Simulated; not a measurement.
## Si with Sn replacing Si: gradients before and after relaxing the atoms

Start: a supercell of Si (space group Ia-3) built from an entry of the Crystallography Open Database (COD), with all atoms left at the host's positions.

```yaml
crystal:
  lattice:
    - [-3.31800, 3.31800, 9.95400]
    - [6.63600, -6.63600, 0.00000]
    - [6.63600, 6.63600, -6.63600]
  atoms:
    - { symbol: Sn, position: [0.13373, 0.06687, 0.10030] }
    - { symbol: Si, position: [0.13373, 0.06687, 0.60030] }
    - { symbol: Si, position: [0.46707, 0.73353, 0.10030] }
    - { symbol: Si, position: [0.46707, 0.73353, 0.60030] }
    - { symbol: Si, position: [0.80040, 0.40020, 0.10030] }
    - { symbol: Si, position: [0.80040, 0.40020, 0.60030] }
    - { symbol: Si, position: [0.16667, 0.83333, 0.14970] }
    - { symbol: Si, position: [0.16667, 0.83333, 0.64970] }
    - { symbol: Si, position: [0.50000, 0.50000, 0.14970] }
    - { symbol: Si, position: [0.50000, 0.50000, 0.64970] }
    - { symbol: Si, position: [0.83333, 0.16667, 0.14970] }
    - { symbol: Si, position: [0.83333, 0.16667, 0.64970] }
    - { symbol: Si, position: [0.26647, 0.23353, 0.00000] }
    - { symbol: Si, position: [0.26647, 0.23353, 0.50000] }
    - { symbol: Si, position: [0.59980, 0.90020, 0.00000] }
    - { symbol: Si, position: [0.59980, 0.90020, 0.50000] }
    - { symbol: Si, position: [0.93313, 0.56687, 0.00000] }
    - { symbol: Si, position: [0.93313, 0.56687, 0.50000] }
    - { symbol: Si, position: [0.09980, 0.19960, 0.25000] }
    - { symbol: Si, position: [0.09980, 0.19960, 0.75000] }
    - { symbol: Si, position: [0.43313, 0.86627, 0.25000] }
    - { symbol: Si, position: [0.43313, 0.86627, 0.75000] }
    - { symbol: Si, position: [0.76647, 0.53293, 0.25000] }
    - { symbol: Si, position: [0.76647, 0.53293, 0.75000] }
    - { symbol: Si, position: [0.53293, 0.26647, 0.39970] }
    - { symbol: Si, position: [0.53293, 0.26647, 0.89970] }
    - { symbol: Si, position: [0.86627, 0.93313, 0.39970] }
    - { symbol: Si, position: [0.86627, 0.93313, 0.89970] }
    - { symbol: Si, position: [0.19960, 0.59980, 0.39970] }
    - { symbol: Si, position: [0.19960, 0.59980, 0.89970] }
    - { symbol: Si, position: [0.16667, 0.83333, 0.35030] }
    - { symbol: Si, position: [0.16667, 0.83333, 0.85030] }
    - { symbol: Si, position: [0.50000, 0.50000, 0.35030] }
    - { symbol: Si, position: [0.50000, 0.50000, 0.85030] }
    - { symbol: Si, position: [0.83333, 0.16667, 0.35030] }
    - { symbol: Si, position: [0.83333, 0.16667, 0.85030] }
    - { symbol: Si, position: [0.40020, 0.09980, 0.00000] }
    - { symbol: Si, position: [0.40020, 0.09980, 0.50000] }
    - { symbol: Si, position: [0.73353, 0.76647, 0.00000] }
    - { symbol: Si, position: [0.73353, 0.76647, 0.50000] }
    - { symbol: Si, position: [0.06687, 0.43313, 0.00000] }
    - { symbol: Si, position: [0.06687, 0.43313, 0.50000] }
    - { symbol: Si, position: [0.23353, 0.46707, 0.25000] }
    - { symbol: Si, position: [0.23353, 0.46707, 0.75000] }
    - { symbol: Si, position: [0.56687, 0.13373, 0.25000] }
    - { symbol: Si, position: [0.56687, 0.13373, 0.75000] }
    - { symbol: Si, position: [0.90020, 0.80040, 0.25000] }
    - { symbol: Si, position: [0.90020, 0.80040, 0.75000] }
```

Atoms are numbered from 1 in the order listed; like atoms form one site, named after its first atom.

The numbers come from a DFT calculation (PBE, plane waves and PAW, scalar-relativistic, 420 eV cutoff, Γ-centred 3×3×2 k-points, Fermi–Dirac smearing 0.01 eV).

The largest force at the start is 3.5 eV/Å. Relaxing the ions at fixed cell moves them by 0.323 Å at most (atom 28, Si) and 0.080 Å rms.

| site | atom | moved (Å) | first shell before | first shell after | V_zz before (10²¹ V/m²) | η before |
| --- | --- | --- | --- | --- | --- | --- |
| Sn | 1 | 0.019 | 4 Si at 2.31–2.39 Å | 4 Si at 2.58–2.61 Å | -5.29 | 0.02 |
| Si4 | 4 | 0.085 | 4 Si at 2.31–2.39 Å | 4 Si at 2.36–2.39 Å | -1.44 | 0.02 |
| Si7 | 7 | 0.192 | 3 Si at 2.31–2.39 Å, 1 Sn at 2.39 Å | 3 Si at 2.34–2.36 Å, 1 Sn at 2.58 Å | -1.34 | 0.72 |
| Si9 | 9 | 0.082 | 4 Si at 2.31–2.39 Å | 4 Si at 2.34–2.37 Å | -1.35 | 0.07 |
| Si11 | 11 | 0.071 | 4 Si at 2.31–2.39 Å | 4 Si at 2.33–2.38 Å | -1.43 | 0.05 |
| Si13 | 13 | 0.177 | 3 Si at 2.31–2.39 Å, 1 Sn at 2.39 Å | 3 Si at 2.33–2.36 Å, 1 Sn at 2.58 Å | -1.40 | 0.73 |
| Si19 | 19 | 0.195 | 3 Si at 2.31–2.39 Å, 1 Sn at 2.39 Å | 3 Si at 2.33–2.36 Å, 1 Sn at 2.58 Å | -1.35 | 0.69 |
| Si28 | 28 | 0.323 | 1 Sn at 2.31 Å, 3 Si at 2.39 Å | 3 Si at 2.37 Å, 1 Sn at 2.61 Å | -2.31 | 0.01 |
| Si39 | 39 | 0.022 | 4 Si at 2.31–2.39 Å | 4 Si at 2.34–2.39 Å | -1.58 | 0.12 |
| Si48 | 48 | 0.033 | 4 Si at 2.31–2.39 Å | 4 Si at 2.34–2.38 Å | -1.57 | 0.16 |

(1) How do the gradients change?

Results:

(1) 

```json
{"site": "Sn", "atom": "1", "V_zz after": "3.24", "η after": "0.24", "change of V_zz": "+8.53"}
{"site": "Si4", "atom": "4", "V_zz after": "-0.58", "η after": "0.15", "change of V_zz": "+0.86"}
{"site": "Si7", "atom": "7", "V_zz after": "1.52", "η after": "0.19", "change of V_zz": "–"}
{"site": "Si9", "atom": "9", "V_zz after": "-0.58", "η after": "0.71", "change of V_zz": "+0.77"}
{"site": "Si11", "atom": "11", "V_zz after": "-0.76", "η after": "0.11", "change of V_zz": "+0.67"}
{"site": "Si13", "atom": "13", "V_zz after": "1.54", "η after": "0.40", "change of V_zz": "–"}
{"site": "Si19", "atom": "19", "V_zz after": "1.75", "η after": "0.33", "change of V_zz": "–"}
{"site": "Si28", "atom": "28", "V_zz after": "-0.16", "η after": "0.81", "change of V_zz": "+2.15"}
{"site": "Si39", "atom": "39", "V_zz after": "-1.14", "η after": "0.68", "change of V_zz": "+0.44"}
{"site": "Si48", "atom": "48", "V_zz after": "-1.18", "η after": "0.91", "change of V_zz": "+0.39"}
```

The largest change of V_zz along a kept axis is on Sn, from -5.29 to 3.24. In per cent, |V_zz| changes by -93 on Si (all sites that start above 2, bar those whose gradient vanishes or changes sign or whose main axis turns by over 40°). Where |V_zz| stays above 0.1 and the axes keep their order, η moves most on Si28, from 0.01 to 0.81. V_zz changes sign on Sn (same axis). On Si13, Si19, Si7 the largest principal value lies along another axis in the second run, so the two V_zz can't be compared directly. The table leaves out 38 of the 48 sites, with |V_zz| up to 1.56; their tensors move by 0.68 at most along any direction. The statements above cover all sites. The host's own positions weren't relaxed first, so part of the change far from the defect can be the host's relaxation.

The run isn't spin-polarised, and a state with spin may lie lower. The defect repeats with the cell of 48 atoms, so it feels its images: sites between two images don't show the values beside a lone defect, and zeros or small values of η there can come from the images' arrangement. Si carries a gradient in the pure host already, so the values there aren't the defect's effect alone. The defect cell has no gap above 0.1 eV on its mesh, so the values can hang on the smearing and the k-mesh. Without spin–orbit coupling (the program notes it for Sn) the gradients can shift by some per cent, and by up to a factor of two, as the program warns.
Before: The neighbours have not yet relaxed around the defect (largest force 3.5 eV/Å), so the values at and beside it are those of a strained start, not of the defect in a real crystal.

Of two timed runs behind this (inputs of 48 atoms), the shorter took 3.1 min of wall time and the longer 8.7 min, on one thread of Intel Xeon Platinum 8259CL (Skylake/Cascade Lake). Launch command: `dft run input.yaml --threads 1 --pin off --max-ram 3072MiB --backend cpu --events-out ev --progress --plain --runs-dir out`. The machines were shared, so the times are rough. The program was a development build.
